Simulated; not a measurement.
# TaNi3 (I4/mmm): reference runs

Reference runs on TaNi3: the cell as given and a disturbed copy.

All numbers are computed with an electronic-structure code; they aren't measurements. Logs are shortened: lines on timing, memory, paths and dates and some standing lists are left out, and cuts for length are marked.

### 1 The crystal as given

Symmetry: I4/mmm, No. 139, tetragonal system. Conventional cell: a = 3.627 Å, b = 3.627 Å, c = 7.455 Å, α = 90.00°, β = 90.00°, γ = 90.00°. Around Ta (site symmetry 4/mmm) lie 12 Ni at 2.56 to 2.60 Å. Around Ni (site symmetry 4/mmm) lie 4 Ta at 2.56 Å and 8 Ni at 2.60 Å. Ni (site symmetry -4m2) is surrounded by 8 Ni at 2.56 to 2.60 Å and 4 Ta at 2.60 Å.

### 2 Single point, PBEsol, collinear spin, ferromagnetic start

input.yaml

```yaml
crystal:
  lattice:
    - [-1.8135, 1.8135, 3.7275]
    - [1.8135, -1.8135, 3.7275]
    - [1.8135, 1.8135, -3.7275]
  atoms:
    - { symbol: Ta, position: [0.0, 0.0, 0.0] }
    - { symbol: Ni, position: [0.5, 0.5, 0.0], spin: 1.0 }
    - { symbol: Ni, position: [0.25, 0.75, 0.5], spin: 1.0 }
    - { symbol: Ni, position: [0.75, 0.25, 0.5], spin: 1.0 }
hamiltonian:
  xc: pbesol
  pseudopotentials: { kind: paw }
magnetization:
  spin_polarized: true
kpoints:
  mp_grid: { grid: [10, 10, 10] }
scf:
  occupations: { method: fermi_dirac, width: 0.05 }
output:
  forces: true
  stress: true
  eigenvalues: true
  write_density: true
  write_potential: true
  elf: true
  volumetric_format: npy
```

Potentials or basis: built-in PAW.

On the command line:

```console
$ dft run input.yaml --threads 2 --pin off --max-ram 5632MiB --backend cpu --events-out ev --progress --plain --runs-dir out
```

The program printed:

```text
Warning: RAYON_NUM_THREADS=2 ignored (pool sized by the plan → 2); use --threads N
Engine: dft, aarch64-unknown-linux-gnu
Pseudopotentials: kind: paw
Pseudopotential: Ta, paw, valence charge 13, recommended cutoff 420 eV (normal), Ta.paw
Pseudopotential: Ni, paw, valence charge 18, recommended cutoff 420 eV (normal), Ni.paw
Functional definition: PBEsol
  exchange = pbesol_x
  correlation = pbesol_c
Crystal: 4 atoms, lattice volume = 49.036 Å³
Basis set: ecut = 420 eV, 977 PW (Γ), exchange–correlation on 64×64×64 points (8 copies of the dense FFT grid, shifted against one another)
Bands: 42, of which v1, the nominal top of the filled ones, is band 34 counted from 1 (33 counted from 0)
Symmetry: 16 space group operations
Space group: I4/mmm (ITA 139), of the structure as read, at distance tolerance 3.7e-5 Å
Magnetic group: BNS 139.531 (UNI 1191), of the structure as read, at distance tolerance 3.7e-5 Å
k-points: 102 of 1000
Non-local potential: Ta, projectors of the file, l = 0: 3, l = 1: 2, l = 2: 2, l = 3: 1
Non-local potential: Ni, projectors of the file, l = 0: 3, l = 1: 2, l = 2: 3, l = 3: 1
PAW form: soft (Blöchl's): semilocal exchange-correlation on the pseudo side does not see the compensation charge
PAW frozen core: Ta, regenerated for the run's functional, and the local potential with it (the file was generated under x = pbe(κ = 0.804, μ = 0.2195149727645171), c = pbe(β = 0.06672455060314922))
PAW frozen core: Ni, regenerated for the run's functional, and the local potential with it (the file was generated under x = pbe(κ = 0.804, μ = 0.2195149727645171), c = pbe(β = 0.06672455060314922))
PAW one-centre angular grid: Ta, 590 points (default); XC on 64 Gauss nodes
PAW one-centre angular grid: Ni, 590 points (default); XC on 64 Gauss nodes
Initial density: superposition of atomic densities (chi_scale 0.1, normalization cell)
Starting moments: Σ|m| = 3 μB on 3 of 4 sites
Initial wavefunctions: pseudopotential atomic-orbital guess
Functional: x = pbesol(κ = 0.804, μ = 0.12345679012345678), c = pbesol(β = 0.046)
SCF iter   1: F=—  HF=-27220.999888 eV  |F-HF|=—  |Δ(HF+E_count)|=         —  Δρ=1.43e-1 (↑1.43e-1 ↓6.53e-2)  dr2=2.63e0  dr2_m=4.57e0  M=0.244 μB ∫|m|=0.463 μB  β_m=0.30  ethr=3.10e-3  ⟨swp⟩=5.5  Hψ=27440  notcnv=0  defer=16
Mixer restart at iter 1: flushing history
preconditioner: auto → Kerker (q_TF=auto, 2.874 Å⁻¹)  [metal: Δε(μ)=0.009 eV  Ē_g=11.305 eV  σ=0.050 eV  W_gap=0.04  n_scr=14 (ndim 8)  ℏωp=34.0 eV  f_vac=0.000  D(μ)=2.60/eV (n_scr^D=30)]
spin=Collinear: Kerker preconditioning applied to the charge; magnetization (m = ρ↑ − ρ↓) channel mixes plain (no charge-response kernel on spin).
SCF iter   2: F=—  HF=-27219.959789 eV  |F-HF|=—  |Δ(HF+E_count)|=    1.04e0  Δρ=9.44e-2 (↑6.60e-2 ↓9.44e-2)  dr2=1.33e0  dr2_m=2.72e0  M=0.115 μB ∫|m|=0.288 μB  β_m=0.50  ethr=3.10e-3  ⟨swp⟩=2.1  Hψ=14031  notcnv=0  defer=450
SCF iter   3: F=—  HF=-27221.889378 eV  |F-HF|=—  |Δ(HF+E_count)|=    1.93e0  Δρ=5.38e-2 (↑3.68e-2 ↓5.38e-2)  dr2=7.42e-1  dr2_m=8.48e-1  M=0.049 μB ∫|m|=0.173 μB  β_m=0.75  ethr=1.99e-3  ⟨swp⟩=3.1  Hψ=13887  notcnv=0  defer=450
SCF iter   4: F=—  HF=-27223.102870 eV  |F-HF|=—  |Δ(HF+E_count)|=    1.21e0  Δρ=2.60e-2 (↑2.47e-2 ↓2.60e-2)  dr2=1.07e0  dr2_m=2.95e-4  M=-0.004 μB ∫|m|=0.026 μB  β_m=0.72  ethr=1.11e-3  ⟨swp⟩=3.2  Hψ=14899  notcnv=0  defer=486
SCF iter   5: F=—  HF=-27222.951442 eV  |F-HF|=—  |Δ(HF+E_count)|=   1.51e-1  Δρ=9.81e-3 (↑9.81e-3 ↓7.99e-3)  dr2=8.47e-2  dr2_m=2.50e-3  M=0.001 μB ∫|m|=0.018 μB  β_m=0.60  ethr=1.11e-3  ⟨swp⟩=2.4  Hψ=12917  notcnv=0  defer=487
SCF iter   6: F=—  HF=-27222.942215 eV  |F-HF|=—  |Δ(HF+E_count)|=   9.23e-3  Δρ=5.80e-3 (↑5.80e-3 ↓3.51e-3)  dr2=1.98e-2  dr2_m=7.63e-4  M=0.000 μB ∫|m|=0.013 μB  β_m=0.80  ethr=1.26e-4  ⟨swp⟩=2.3  Hψ=13926  notcnv=0  defer=462
SCF iter   7: F=—  HF=-27222.947758 eV  |F-HF|=—  |Δ(HF+E_count)|=   5.54e-3  Δρ=2.68e-3 (↑6.23e-4 ↓2.68e-3)  dr2=2.93e-3  dr2_m=7.23e-4  M=-0.002 μB ∫|m|=0.003 μB  β_m=0.80  ethr=2.96e-5  ⟨swp⟩=2.0  Hψ=12464  notcnv=0  defer=462
SCF iter   8: F=—  HF=-27222.948724 eV  |F-HF|=—  |Δ(HF+E_count)|=   9.66e-4  Δρ=5.10e-4 (↑5.10e-4 ↓2.90e-4)  dr2=2.62e-4  dr2_m=8.25e-6  M=-0.000 μB ∫|m|=0.001 μB  β_m=0.90  ethr=4.37e-6  ⟨swp⟩=2.0  Hψ=13191  notcnv=0  defer=462
SCF iter   9: F=—  HF=-27222.948711 eV  |F-HF|=—  |Δ(HF+E_count)|=   1.28e-5  Δρ=8.16e-5 (↑6.23e-5 ↓8.16e-5)  dr2=7.81e-6  dr2_m=9.28e-8  M=-0.000 μB ∫|m|=0.000 μB  β_m=0.95  ethr=3.91e-7  ⟨swp⟩=2.0  Hψ=11595  notcnv=0  defer=462
SCF iter  10: F=—  HF=-27222.948711 eV  |F-HF|=—  |Δ(HF+E_count)|=   2.83e-7  Δρ=2.77e-5 (↑2.33e-5 ↓2.77e-5)  dr2=8.92e-7  dr2_m=4.55e-9  M=-0.000 μB ∫|m|=0.000 μB  β_m=0.97  ethr=1.17e-8  ⟨swp⟩=2.3  Hψ=12714  notcnv=0  defer=462
SCF iter  11: F=—  HF=-27222.948711 eV  |F-HF|=—  |Δ(HF+E_count)|=   8.55e-8  Δρ=5.16e-6 (↑4.64e-6 ↓5.16e-6)  dr2=4.65e-8  dr2_m=6.12e-11  M=-0.000 μB ∫|m|=0.000 μB  β_m=0.98  ethr=1.33e-9  ⟨swp⟩=2.0  Hψ=11559  notcnv=0  defer=462
SCF iter  12: F=-27222.948711 eV  HF=-27222.948711 eV  |F-HF|=5.21e-8  |Δ(HF+E_count)|=   3.22e-9  Δρ=5.96e-6 (↑5.96e-6 ↓5.83e-6)  dr2=5.52e-8  dr2_m=2.46e-12  M=-0.000 μB ∫|m|=0.000 μB  ethr=6.94e-11  ⟨swp⟩=12.0  Hψ=58604  notcnv=0
SCF 1 converged in 12 iterations: F = -27222.948711 eV  dr2 = 5.52e-8
WARN: the starting moments were not kept: the SCF closed with an absolute magnetisation of 1.5e-6 μB, where they sum to 3 μB in size (3 sites). That is at most 0.1 of that sum. Measured as dr2_m measures the in/out step, that magnetisation stands 1.4e-12 eV from none, at or under the dr2_threshold of 1.0e-7 eV: it is no larger than a step whose dr2_m would equal this threshold. The system may hold no moment; this SCF shows only that its start led to no more than that. To try another start: raise the starting moments (crystal.atoms[].spin, magnetization.per_species, magnetization.initial_magnetization, or on a non-collinear deck that types none of these the spinor_matrix: blocks that start its atoms; where the total moment is fixed, keep their sum and leave initial_magnetization as it is; typed ones take the place of any that the run laid by itself, positive ones on a crystal's lanthanoids without a Hubbard term where scf.initial_density.shell_occupations: [] is typed) or, if the notice of its spin-set hold's release reads "site moments contracting" or "site moments show no strong build", lengthen the hold (scf.mixing.spin_hold: { on: { confirm: 4 } }). Each may lead to a state that holds a moment. A second SCF, from the converged charge density, with the starting moments and any scf.initial_density.shell_occupations laid on it anew, would have followed, and was not run: the deck does not ask for one (magnetization.retry_lost_moments is false, the default). To let it run, set magnetization.retry_lost_moments: true and run the deck again, where that key's refused combinations let it; where memory then withholds it, that run's warning says so.
SCF converged after 12 iterations
Magnetization: -0.0000 μB (33.5000 up, 33.5000 down)
Absolute magnetization: 0.0000 μB (∫|ρ↑−ρ↓|, with the PAW one-centre terms)
Spin contamination: 0.0000 ħ² per cell (⟨S²⟩ above its minimum at these occupations)
Per-site moments (μB) at R_I (Å): [(-1.763479308534468e-7, 1.0579289718374882), (-5.523893024893184e-7, 1.0579289718374882), (2.4237057696348377e-7, 1.0579289718374882), (2.423705768742538e-7, 1.0579289718374882)]
Free energy (F): -27222.948711 eV
Harris-Foulkes:  -27222.948711 eV  (|F-HF|=5.21e-8)
Internal energy: -27222.937100 eV  (E = F + TS)
E sigma→0 (E₀):  -27222.942905 eV
Entropy (-TS):   -0.011611 eV (-2.903 meV/atom)
Fermi energy:    19.184185 eV
--- Per-component energies (eV) ---
  E_band       = -911.882509
  E_kinetic    = 1217.109738
  E_local      = -11426.172717  (includes V_loc(G=0)·N_el)
  E_nonlocal   = 1922.752505
  E_hartree    = 4795.795705
  E_xc         = -472.108720
  E_vxc        = -534.034191  (∫ρ·V_xc dr)
  E_paw        = -13055.650558  (= ΣΔE_a)
  E_vpaw       = -1683.117297  (= ΣTr[D̂ρ^β])
  E_aug_tail   = 0.001642  (compensation charges beyond the density's cutoff)
  E_ewald      = -10205.470208
  E_core_change = 0.805513  (= ΣΔE_core)
  E_smearing   = -0.011611  (= −TS)
  E_closure    = 0.000000  (closes the sum)
  Σ components = -27222.948711   (vs F -27222.948711, Δ=0.00e0)
--- Forces (eV/Å), atoms counted from 1 ---
  atom   1  Ta    -0.00000000     0.00000000     0.00000000
  atom   2  Ni     0.00000000    -0.00000000    -0.00000000
  atom   3  Ni    -0.00000000    -0.00000000     0.00000000
  atom   4  Ni     0.00000000    -0.00000000     0.00000000
  max |Σ_I F_I| component: 5.55e-17 eV/Å
--- Stress (GPa, compression-positive) ---
       -6.997699       0.000000       0.000000
        0.000000      -6.997699       0.000000
        0.000000      -0.000000      -6.343419
  P = ⅓ Tr σ = -6.7796 GPa (-67.796 kbar)
--- Band table (eV; the first three rows and the last of 204) ---
  k-point 0 ↑: bands = ["-83.8393", "-83.8213", "-83.8166", "-48.8864", "-44.4742", "-44.4742", "-44.4293", "-44.4043", "-44.3791", "-44.3791", "-44.3005", "-44.3005", "-44.1677", "-15.3916", "-15.3916", "-15.3881", "9.9799", "14.2665", "14.8340", "15.0518", "15.7832", "16.3964", "16.3964", "16.5210", "16.5210", "16.9517", "17.2490", "17.2490", "17.7093", "17.9591", "18.2853", "18.8595", "20.2900", "20.3084", "20.4874", "20.4874", "21.2162", "22.9090", "26.8182", "26.8182", "27.5600", "29.1290"]
  k-point 1 ↑: bands = ["-83.8384", "-83.8214", "-83.8174", "-48.8863", "-44.4764", "-44.4739", "-44.4278", "-44.4029", "-44.3805", "-44.3711", "-44.3086", "-44.3000", "-44.1679", "-15.4021", "-15.3979", "-15.3877", "10.2679", "14.4448", "15.0317", "15.1620", "15.8816", "16.0910", "16.3460", "16.5257", "16.6079", "17.0233", "17.1717", "17.2796", "17.7351", "17.9620", "18.2202", "18.7371", "19.3193", "20.0806", "20.3430", "20.4411", "22.0767", "22.5863", "26.7154", "26.8668", "27.2006", "27.6614"]
  k-point 2 ↑: bands = ["-83.8361", "-83.8218", "-83.8193", "-48.8861", "-44.4816", "-44.4734", "-44.4236", "-44.3996", "-44.3843", "-44.3502", "-44.3298", "-44.2987", "-44.1683", "-15.4263", "-15.4144", "-15.3865", "11.0872", "14.8928", "15.4029", "15.4235", "15.5834", "15.9137", "16.1670", "16.7437", "16.8560", "17.1040", "17.1651", "17.4002", "17.5834", "17.9144", "18.0552", "18.1500", "18.5919", "19.6108", "20.1837", "20.3325", "21.0005", "23.8415", "25.8842", "25.9720", "27.0051", "27.9171"]
  k-point 101 ↓: bands = ["-83.8318", "-83.8287", "-83.8167", "-48.8884", "-44.4800", "-44.4800", "-44.4174", "-44.4033", "-44.3715", "-44.3715", "-44.3023", "-44.3023", "-44.1771", "-15.4076", "-15.3904", "-15.3904", "12.4266", "13.2909", "13.8356", "14.7851", "15.0888", "15.0888", "15.8353", "16.1278", "17.1949", "17.7432", "17.7432", "17.7545", "18.2632", "18.2632", "18.3642", "18.4174", "18.8586", "20.8450", "21.6823", "21.7675", "21.7675", "22.1356", "22.1356", "22.7342", "29.6751", "30.3499"]
```

Wall time 22 s (2 threads of Arm Neoverse V2, shared host); peak memory 0.63 GiB.

Results:

```
Free energy            : -27222.9487 eV
Pressure               : -6.8 GPa
Band gap on the k mesh : none (metal or under the smearing width)
Net moment             : 0.00 μB per cell
Absolute moment        : 0.00 μB per cell
```

Stress tensor (GPa, compression positive):
```
-7.00  0.00  0.00
 0.00 -7.00  0.00
 0.00  0.00 -6.34
```

Caveat: the PAW data sets come from PBE, with cores solved anew for the run's functional, which leaves a small shift of forces and pressure; the starting moments weren't kept. The run has no spin-orbit coupling, so splittings on Ta are missing.

### 3 Single point, PBEsol, collinear spin, ferromagnetic start (atoms moved at random, drawn with an rms of 0.05 Å)

Edit input.yaml of step 2 so:

```diff
@@ -6,6 +6,6 @@
   atoms:
-    - { symbol: Ta, position: [0.0, 0.0, 0.0] }
-    - { symbol: Ni, position: [0.5, 0.5, 0.0], spin: 1.0 }
-    - { symbol: Ni, position: [0.25, 0.75, 0.5], spin: 1.0 }
-    - { symbol: Ni, position: [0.75, 0.25, 0.5], spin: 1.0 }
+    - { symbol: Ta, position: [0.007103, 0.002085, 0.009894] }
+    - { symbol: Ni, position: [0.48994, 0.498353, -0.015511], spin: 1.0 }
+    - { symbol: Ni, position: [0.245384, 0.757207, 0.505051], spin: 1.0 }
+    - { symbol: Ni, position: [0.733186, 0.234731, 0.468776], spin: 1.0 }
 hamiltonian:
```

Potentials or basis: built-in PAW.

On the command line:

```console
$ dft run input.yaml --threads 2 --pin off --max-ram 5632MiB --backend cpu --events-out ev --progress --plain --runs-dir out
```

Wall time 3.5 min (2 threads of Arm Neoverse V2, shared host); peak memory 1.8 GiB.

Results (log left out):

```
Free energy            : -27222.8924 eV
Pressure               : -6.1 GPa
Largest force          : 0.769 eV/Å
Band gap on the k mesh : none (metal or under the smearing width)
Net moment             : 0.00 μB per cell
Absolute moment        : 0.00 μB per cell
```

Forces in eV/Å, atoms in the order of the input:
```
Ta  -0.225 -0.709 -0.022
Ni   0.090  0.340 -0.122
Ni  -0.458 -0.118  0.087
Ni   0.593  0.486  0.057
```

Stress tensor (GPa, compression positive):
```
-6.24  0.37 -0.61
 0.37 -6.27  0.34
-0.61  0.34 -5.79
```

Levels at points of the mesh, in eV from the Fermi level:
Spin up:
| k point | band 31 | band 32 | band 33 | band 34 | band 35 | band 36 | band 37 | band 38 |
| --- | --- | --- | --- | --- | --- | --- | --- | --- |
| (0.00, 0.00, 0.00) | -0.90 | -0.33 | 1.08 | 1.13 | 1.31 | 1.32 | 2.03 | 3.70 |
| (0.00, 0.00, -0.50) | -1.16 | -0.72 | -0.32 | 0.16 | 0.89 | 0.97 | 1.43 | 1.86 |
| (0.00, -0.50, 0.00) | -1.38 | -0.94 | -0.75 | -0.48 | 0.24 | 1.91 | 2.28 | 2.81 |
| (0.00, -0.50, -0.50) | -1.37 | -0.94 | -0.76 | -0.47 | 0.27 | 1.94 | 2.32 | 2.84 |
| (-0.50, 0.00, 0.00) | -1.37 | -0.91 | -0.80 | -0.47 | 0.36 | 1.95 | 2.42 | 2.91 |
| (-0.50, 0.00, -0.50) | -1.37 | -0.91 | -0.79 | -0.47 | 0.40 | 1.93 | 2.46 | 2.93 |
| (-0.50, -0.50, 0.00) | -1.18 | -0.71 | -0.33 | 0.18 | 0.91 | 0.97 | 1.43 | 1.86 |
| (-0.50, -0.50, -0.50) | -0.83 | -0.76 | -0.32 | 1.58 | 2.36 | 2.62 | 2.78 | 2.93 |
Spin down:
```csv
k point,band 30,band 31,band 32,band 33,band 34,band 35,band 36,band 37,band 38,band 39
"(0.00, 0.00, 0.00)",-1.24,-0.90,-0.33,1.08,1.13,1.31,1.32,2.03,3.70,7.64
"(0.00, 0.00, -0.50)",-1.29,-1.16,-0.72,-0.32,0.16,0.89,0.97,1.43,1.86,2.96
"(0.00, -0.50, 0.00)",-1.43,-1.38,-0.94,-0.75,-0.48,0.24,1.91,2.28,2.81,3.40
"(0.00, -0.50, -0.50)",-1.40,-1.37,-0.94,-0.76,-0.47,0.27,1.94,2.32,2.84,3.47
"(-0.50, 0.00, 0.00)",-1.38,-1.37,-0.91,-0.80,-0.47,0.36,1.95,2.42,2.91,3.58
"(-0.50, 0.00, -0.50)",-1.39,-1.37,-0.91,-0.79,-0.47,0.40,1.93,2.46,2.93,3.62
"(-0.50, -0.50, 0.00)",-1.29,-1.18,-0.71,-0.33,0.18,0.91,0.97,1.43,1.86,2.98
"(-0.50, -0.50, -0.50)",-0.94,-0.83,-0.76,-0.32,1.58,2.36,2.62,2.78,2.93,2.97
```

Caveat: the PAW data sets come from PBE, with cores solved anew for the run's functional, which leaves a small shift of forces and pressure; the starting moments weren't kept.
